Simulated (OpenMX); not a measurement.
# LiCl (Fm-3m) in OpenMX: notebook

One crystal, LiCl, is run at these levels: PBE+D4, PBE+D2; tasks: single point, atomic charges.

Everything below comes from runs of OpenMX 3.8.5. Logs are shortened: lines on timing, memory, paths and dates and some standing lists are left out, and cuts for length are marked.

## Step 1: The structure

The structure is cubic, space group Fm-3m (No. 225). Conventional cell: a = 5.130 Å, b = 5.130 Å, c = 5.130 Å, α = 90.00°, β = 90.00°, γ = 90.00°. Around Cl (site symmetry m-3m) lie 6 Li at 2.56 Å. Around Li (site symmetry m-3m) lie 6 Cl at 2.56 Å.

## Step 2: Single point, PBE+D4

run.py

```python
from ase.io import read
from ase.calculators.openmx import OpenMX
from ase.calculators.mixing import SumCalculator
from dftd4.ase import DFTD4

atoms = read('POSCAR')

def calculator():
    omx = OpenMX(
        label='LiCl',
        command='openmx',
        nohup=True,
        xc='GGA-PBE',
        kpts=(9, 9, 9),
        system_currentdirectory='./',
        data_path='./DFT_DATA13',
        level_of_fileout=0,
        definition_of_atomic_species=[['Cl', 'Cl7.0-s2p2d1f1', 'Cl_PBE13'], ['Li', 'Li8.0-s3p2', 'Li_PBE13']],
        atoms_speciesandcoordinates_unit='Ang',
        atoms_speciesandcoordinates=[['1', 'Cl', '0', '0', '0', 3.5, 3.5], ['2', 'Li', '0', '0', '0', 1.5, 1.5]],
        scf_spinpolarization='off',
        scf_electronictemperature=580.226,
        scf_energycutoff=300.0,
        scf_maxiter=100,
        scf_eigenvaluesolver='band',
        scf_mixing_type='rmm-diisk',
        scf_init_mixing_weight=0.05,
        scf_min_mixing_weight=0.001,
        scf_max_mixing_weight=0.3,
        scf_mixing_history=25,
        scf_mixing_startpulay=8,
        scf_criterion=1e-08,
        scf_system_charge=-0.1,
        onedfft_energycutoff=1600.0,
        onedfft_numgridk=700,
    )
    return SumCalculator([omx, DFTD4(method='pbe')])

atoms.calc = calculator()
print('stress_eV_A3', atoms.get_stress().round(8).tolist())
print('forces_eV_A', atoms.get_forces().round(6).tolist())
print('energy_eV', round(atoms.get_potential_energy(), 6))
print('dispersion_eV', round(atoms.calc.mixer.calcs[1].get_potential_energy(atoms), 6))
```

POSCAR

```
LiCl
1.0
    0.0000000000      2.5647700000      2.5647700000
    2.5647700000      0.0000000000      2.5647700000
    2.5647700000      2.5647700000      0.0000000000
Cl Li
1 1
Direct
    0.5000000000      0.5000000000      0.5000000000
    0.0000000000      0.0000000000      0.0000000000
```

Potentials or basis: OpenMX 2013 PBE set, Cl7.0-s2p2d1f1, Li8.0-s3p2, grid cutoff 300 Ry.

Command:

```sh
> python run.py > run.log
```

Output:

```text
Required cutoff energy (Ryd) for 3D-grids = 300.0000
      Used cutoff energy (Ryd) for 3D-grids = 283.6018, 283.6018, 283.6018
  Num. of grids of a-, b-, and c-axes = 30, 30, 30

  Num.Grid1.    30
  Num.Grid2.    30
  Num.Grid3.    30

  Cell_Volume =    227.704586463488 (Bohr^3)
  GridVol     =      0.008433503202 (Bohr^3)
  Cell vectors (bohr) of the grid cell (gtv)
    gtv_a =  0.000000000000,  0.161557084124,  0.161557084124
    gtv_b =  0.161557084124,  0.000000000000,  0.161557084124
    gtv_c =  0.161557084124,  0.161557084124,  0.000000000000
    |gtv_a| =  0.228476219466
    |gtv_b| =  0.228476219466
    |gtv_c| =  0.228476219466

***********************************************************

***********************************************************
                  SCF history at MD= 1
***********************************************************

   SCF=   1  NormRD=  1.000000000000  Uele= -7.656867427833
   SCF=   2  NormRD=  0.275644231970  Uele= -7.645948755034
   SCF=   3  NormRD=  0.252223804029  Uele= -7.636241951879
   SCF=   4  NormRD=  0.140350960683  Uele= -7.588212456802
   SCF=   5  NormRD=  0.088400988398  Uele= -7.567934824231
   SCF=   6  NormRD=  0.060535905172  Uele= -7.559740124162
   SCF=   7  NormRD=  0.042968367640  Uele= -7.556674490404
   SCF=   8  NormRD=  0.030581119994  Uele= -7.555703972940
   SCF=   9  NormRD=  0.004498214415  Uele= -7.555771900681
   SCF=  10  NormRD=  0.001775427247  Uele= -7.555023271918
   SCF=  11  NormRD=  0.001009758457  Uele= -7.555478114149
   SCF=  12  NormRD=  0.000129871174  Uele= -7.556128656840
   SCF=  13  NormRD=  0.000001420907  Uele= -7.556222059618
   SCF=  14  NormRD=  0.000000275357  Uele= -7.556221524373
   SCF=  15  NormRD=  0.000000107523  Uele= -7.556221409079
   SCF=  16  NormRD=  0.000000033105  Uele= -7.556221358459
   SCF=  17  NormRD=  0.000000015502  Uele= -7.556221346652
   SCF=  18  NormRD=  0.000000000250  Uele= -7.556221336411
   SCF=  19  NormRD=  0.000000000030  Uele= -7.556221336264

***********************************************************
        Total energy (Hartree) at MD = 1
***********************************************************

  Uele.         -7.556221336264

  Ukin.         12.553687605080
  UH0.        -311.975754182639
  UH1.           0.003943436030
  Una.         -10.109571551562
  Unl.          -3.758029775997
  Uxc0.         -2.661615159227
  Uxc1.         -2.661615159227
  Ucore.       295.621751654033
[... 83 lines left out ...]
    4   -0.31241643219218  -0.31241643219218
    5   -0.31241642765667  -0.31241642765667
    6   -0.07821319886826  -0.07821319886826
    7    0.21062365151305   0.21062365151305
    8    0.21082540510120   0.21082540510120
    9    0.21082541571158   0.21082541571158
   10    0.21703655154237   0.21703655154237
   11    0.22035633485687   0.22035633485687
   12    0.22035634448854   0.22035634448854
   [... 17 higher levels ...]

***********************************************************
                   Mulliken populations
***********************************************************

  Total spin moment (muB)   0.000000000

                    Up spin      Down spin     Sum           Diff
      1   Cl      3.735164239  3.735164239   7.470328477   0.000000000
      2   Li      1.314835761  1.314835761   2.629671523   0.000000000

 Sum of MulP: up   =     5.05000 down          =     5.05000
              total=    10.10000 ideal(neutral)=    10.00000

  Decomposed Mulliken populations

    1   Cl          Up spin      Down spin     Sum           Diff
            multiple
  s           0    0.970853920  0.970853920   1.941707839   0.000000000
   sum over m      0.970853920  0.970853920   1.941707839   0.000000000
  s           1   -0.002839469 -0.002839469  -0.005678938   0.000000000
   sum over m     -0.002839469 -0.002839469  -0.005678938   0.000000000
   sum over m+mul  0.968014451  0.968014451   1.936028901   0.000000000
  px          0    0.912999719  0.912999719   1.825999438   0.000000000
  py          0    0.912999783  0.912999783   1.825999566   0.000000000
  pz          0    0.912999806  0.912999806   1.825999611   0.000000000
   sum over m      2.738999307  2.738999307   5.477998615   0.000000000
  px          1    0.003534148  0.003534148   0.007068295   0.000000000
  py          1    0.003534165  0.003534165   0.007068330   0.000000000
  pz          1    0.003534169  0.003534169   0.007068338   0.000000000
   sum over m      0.010602482  0.010602482   0.021204963   0.000000000
   sum over m+mul  2.749601789  2.749601789   5.499203578   0.000000000
  d3z^2-r^2   0    0.001629431  0.001629431   0.003258862   0.000000000
  dx^2-y^2    0    0.001629435  0.001629435   0.003258869   0.000000000
  dxy         0    0.004569841  0.004569841   0.009139682   0.000000000
  dxz         0    0.004569837  0.004569837   0.009139674   0.000000000
  dyz         0    0.004569837  0.004569837   0.009139674   0.000000000
   sum over m      0.016968381  0.016968381   0.033936762   0.000000000
   sum over m+mul  0.016968381  0.016968381   0.033936762   0.000000000
  f5z^2-3r^2  0    0.000100120  0.000100120   0.000200240   0.000000000
  f5xz^2-xr^2 0    0.000085295  0.000085295   0.000170590   0.000000000
  f5yz^2-yr^2 0    0.000085295  0.000085295   0.000170590   0.000000000
  fzx^2-zy^2  0    0.000076400  0.000076400   0.000152799   0.000000000
  fxyz        0    0.000050059  0.000050059   0.000100118   0.000000000
  fx^3-3*xy^2 0    0.000091225  0.000091225   0.000182450   0.000000000
  f3yx^2-y^3  0    0.000091224  0.000091224   0.000182449   0.000000000
   sum over m      0.000579618  0.000579618   0.001159236   0.000000000
   sum over m+mul  0.000579618  0.000579618   0.001159236   0.000000000

    2   Li          Up spin      Down spin     Sum           Diff
            multiple
  s           0    1.000747240  1.000747240   2.001494479   0.000000000
   sum over m      1.000747240  1.000747240   2.001494479   0.000000000
  s           1    0.128460677  0.128460677   0.256921354   0.000000000
   sum over m      0.128460677  0.128460677   0.256921354   0.000000000
  s           2   -0.010898289 -0.010898289  -0.021796579   0.000000000
   sum over m     -0.010898289 -0.010898289  -0.021796579   0.000000000
   sum over m+mul  1.118309627  1.118309627   2.236619254   0.000000000
  px          0    0.064269122  0.064269122   0.128538243   0.000000000
  py          0    0.064268963  0.064268963   0.128537926   0.000000000
  pz          0    0.064268951  0.064268951   0.128537902   0.000000000
   sum over m      0.192807036  0.192807036   0.385614071   0.000000000
  px          1    0.001239656  0.001239656   0.002479312   0.000000000
  py          1    0.001239727  0.001239727   0.002479453   0.000000000
  pz          1    0.001239716  0.001239716   0.002479432   0.000000000
   sum over m      0.003719098  0.003719098   0.007438197   0.000000000
   sum over m+mul  0.196526134  0.196526134   0.393052268   0.000000000

***********************************************************
       xyz-coordinates (Ang) and forces (Hartree/Bohr)
***********************************************************

<coordinates.forces
  2
    1    Cl     2.56477   2.56477   2.56477  -0.000000000048  0.000000000000  0.000000000000
    2    Li     0.00000   0.00000   0.00000   0.000000000048 -0.000000000000  0.000000000000
coordinates.forces>

***********************************************************
       Fractional coordinates of the final structure
***********************************************************

     1     Cl     0.50000000000000   0.50000000000000   0.50000000000000
     2     Li     0.00000000000000   0.00000000000000   0.00000000000000
```

LiCl.dat:

```text
System.CurrentDirectory        ./
System.Name        LiCl
DATA.PATH        ./DFT_DATA13
level.of.fileout        0
Species.Number        2
<Definition.of.Atomic.Species
    Cl  Cl7.0-s2p2d1f1  Cl_PBE13
    Li  Li8.0-s3p2  Li_PBE13
Definition.of.Atomic.Species>

Atoms.Number        2
Atoms.SpeciesAndCoordinates.Unit        Ang
<Atoms.SpeciesAndCoordinates
    1  Cl  2.56477  2.56477  2.56477  3.5  3.5
    2  Li  0.0  0.0  0.0  1.5  1.5
Atoms.SpeciesAndCoordinates>

Atoms.UnitVectors.Unit        Ang
<Atoms.UnitVectors
    0.0  2.56477  2.56477
    2.56477  0.0  2.56477
    2.56477  2.56477  0.0
Atoms.UnitVectors>

scf.Kgrid        9 9 9
scf.maxIter        100
scf.Mixing.History        25
scf.Mixing.StartPulay        8
scf.ElectronicTemperature        580.226
scf.energycutoff        300
scf.Init.Mixing.Weight        0.05
scf.Min.Mixing.Weight        0.001
scf.Max.Mixing.Weight        0.3
scf.criterion        1e-08
scf.system.charge        -0.1
scf.XcType        GGA-PBE
scf.EigenvalueSolver        band
scf.Mixing.Type        rmm-diisk
scf.stress.tensor        On
```

run.log:

```text
stress_eV_A3 [-0.00621083, -0.00621083, -0.00621083, -0.00102283, -0.00102283, -0.00093285]
forces_eV_A [[-0.0, -0.0, -0.0], [0.0, 0.0, -0.0]]
energy_eV -625.757211
dispersion_eV -0.243553
```

Wall time 65 s (1 thread of Arm Neoverse V2, shared host); peak memory 0.52 GiB.

What came out:

```
Free energy                : -625.7603 eV
Pressure                   : 1.0 GPa
Band gap on the k mesh     : none (metal or under the smearing width)
Mulliken charges           : Cl -0.47; Li +0.37 e
Dispersion energy per atom : -0.122 eV
```

Levels at points of the mesh, in eV from the Fermi level:
```
           k point  band 2  band 3  band 4  band 5  band 6  band 7  band 8  band 9
(0.00, 0.00, 0.00)  -20.65   -7.25   -7.25   -7.25   -0.88    6.98    6.99    6.99
```

Caveat: the cell carries a net charge on a neutralising background, which shifts energy and pressure; Mulliken charges move with the basis; the basis of atomic orbitals isn't converged, which shifts pressures, moduli and gaps; pairwise dispersion overbinds metals, which lowers pressure and volume.

## Step 3: Atomic charges, PBE+D2, non-collinear spin, random start, spin-orbit coupling (cell strained at random at fixed volume)

LiCl.dat

```
System.CurrrentDirectory             ./
System.Name                          LiCl
DATA.PATH                            ./DFT_DATA13
level.of.stdout                      1
level.of.fileout                     1
Species.Number                       2
<Definition.of.Atomic.Species
  Cl  Cl7.0-s2p2d1f1         Cl_PBE13
  Li  Li8.0-s3p2             Li_PBE13
Definition.of.Atomic.Species>

Atoms.Number                         2
Atoms.SpeciesAndCoordinates.Unit     Ang
<Atoms.SpeciesAndCoordinates
    1  Cl    2.6481945000    2.4610560000    2.5212825000   3.760  3.240   130.09   -0.29  130.09   -0.29  1  off
    2  Li    0.0000000000    0.0000000000    0.0000000000   1.500  1.500     0.00    0.00    0.00    0.00  0  off
Atoms.SpeciesAndCoordinates>

Atoms.UnitVectors.Unit               Ang
<Atoms.UnitVectors
     0.0370300000    2.4639120000    2.4813970000
     2.6510500000   -0.0733810000    2.5918080000
     2.6083090000    2.5315810000   -0.0306400000
Atoms.UnitVectors>

scf.XcType                           GGA-PBE
scf.SpinPolarization                 nc
scf.SpinOrbit.Coupling               on
scf.Constraint.NC.Spin               on
scf.Constraint.NC.Spin.v             0.5
scf.ElectronicTemperature            580.226
scf.energycutoff                     300.0
scf.maxIter                          100
scf.EigenvalueSolver                 band
scf.Kgrid                            5 5 5
scf.Mixing.Type                      rmm-diisk
scf.Init.Mixing.Weight               0.05
scf.Min.Mixing.Weight                0.001
scf.Max.Mixing.Weight                0.3
scf.Mixing.History                   25
scf.Mixing.StartPulay                8
scf.criterion                        1.0e-7
scf.dftD                             on
version.dftD                         2
DFTD.IntDirection                    1 1 1
MD.Type                              nomd
Voronoi.charge                       on
Energy.Decomposition                 on
Voronoi.orbital.moment               on
```

Potentials or basis: OpenMX 2013 PBE set, Cl7.0-s2p2d1f1, Li8.0-s3p2, grid cutoff 300 Ry.

Command:

```sh
> openmx LiCl.dat -nt 1 > LiCl.std
```

Wall time 7 min (1 thread of Arm Neoverse V2, shared host); peak memory 0.77 GiB.

Results (log left out):

```
Free energy            : -625.8802 eV
Band gap on the k mesh : 6.24 eV, direct
Net moment             : 0.00 μB per cell
Mulliken charges       : Cl -0.47; Li +0.47 e
Voronoi charges        : Cl -0.06; Li +0.06 e
```

Levels at points of the mesh, in eV from the valence-band top:
| k point | band 7 | band 8 | band 9 | band 10 | band 11 | band 12 | band 13 | band 14 |
| --- | --- | --- | --- | --- | --- | --- | --- | --- |
| (0.00, 0.00, 0.00) | -0.16 | -0.16 | 0.00 | 0.00 | 6.24 | 6.24 | 13.58 | 13.58 |

Caveat: the k mesh is coarse (spacing up to 0.44 Å⁻¹), so the values aren't converged; Mulliken charges move with the basis; total energies with and without spin-orbit coupling shouldn't be compared in this program; Voronoi charges part space midway between atoms, whatever their sizes; an odd mesh through Γ misses points on the zone boundary, where band edges often lie; the basis of atomic orbitals isn't converged, which shifts pressures, moduli and gaps.
